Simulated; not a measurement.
**HfS3 under changes of volume**

One of the cells (20.993 Å³/atom); the others are scaled copies at fixed shape and fractional positions:

```
Hf S
1.0
     5.13401    0.00000    0.00000
     0.00000    3.59888    0.00000
    -1.20588    0.00000    9.08945
Hf S
2 6
Direct
  0.71442 0.25000 0.34864
  0.28558 0.75000 0.65136
  0.47284 0.75000 0.17805
  0.52716 0.25000 0.82195
  0.76230 0.75000 0.55190
  0.23770 0.25000 0.44810
  0.12427 0.25000 0.82182
  0.87573 0.75000 0.17818
```

The cell is a database's computed one.

- Program: an electronic-structure code
- Functional: PBEsol
- Potentials or basis: built-in PAW
- Cutoff: 420 eV (not typed: the program's choice for these potentials)
- k mesh: 5 × 7 × 3
- Occupations: fermi-dirac, width 0.05 eV
- Spin: no spin polarisation

| volume (Å³/atom) | energy over the lowest point (meV/atom) | pressure (GPa) | gap on the mesh (eV) | largest force (eV/Å) |
| --- | --- | --- | --- | --- |
| 19.733 | 14.25 | 5.1 | 0.87 | 1.290 |
| 20.153 | 4.07 | 2.7 | 0.91 | 0.933 |
| 20.573 | 0.00 | 0.5 | 0.96 | 0.611 |
| 20.993 | 1.43 | -1.5 | 1.00 | 0.344 |
| 21.413 | ? | ? | ? | ? |
| 21.833 | 18.69 | -4.9 | 1.07 | 0.407 |
| 22.252 | 33.58 | -6.4 | 1.10 | 0.633 |

Problem. What does the run at 21.413 Å³/atom give?

Solution. Energy over the lowest point 7.83 meV/atom; pressure -3.3 GPa; gap on the mesh 1.04 eV; largest force 0.248 eV/Å.

Worked out: A Birch-Murnaghan fit of order 3 (a polynomial in V^(-2/3)) to the other rows has its minimum at 20.67 Å³/atom with B0 = V·E''(V) = 101 GPa and B' = 4.1 at fixed shape and positions, which overstates the stiffness. It gives 7.82 meV/atom at 21.413 Å³/atom, against the run's 7.83, and -dE/dV = -3.3 GPa, against -3.3. A straight line through the other rows of the gap, of slope 1.93 eV per unit of ln V, gives 1.03 eV, against the run's 1.04.

Energies are extrapolated to zero smearing.

Caveats: odd divisions of the mesh miss points on the zone boundary, where band edges often lie, so the gap on the mesh can be too wide; spin-orbit coupling is left out, which moves the levels of the heavy elements; this functional lacks dispersion, which binds the layers, so the pressure and a relaxed spacing across them are unreliable; the PAW data sets come from PBE, with cores solved anew for the run's functional, which leaves a small shift of forces and pressure; forces of over 1 eV/Å show positions far from the minimum, so gaps and moduli don't describe the material at rest (some runs).

A mesh can miss the band edges.

Cost: 7 timed runs behind this (PBEsol single point; inputs of 8 atoms) took 4.7 to 7.4 s of wall time each (median 5.4 s), on 4 threads of Arm Neoverse V1. Launch command: `dft run input.yaml --threads 4 --pin off --max-ram 11264MiB --backend cpu --events-out ev --progress --plain --runs-dir out`. The hosts were shared, and the program was a development build.
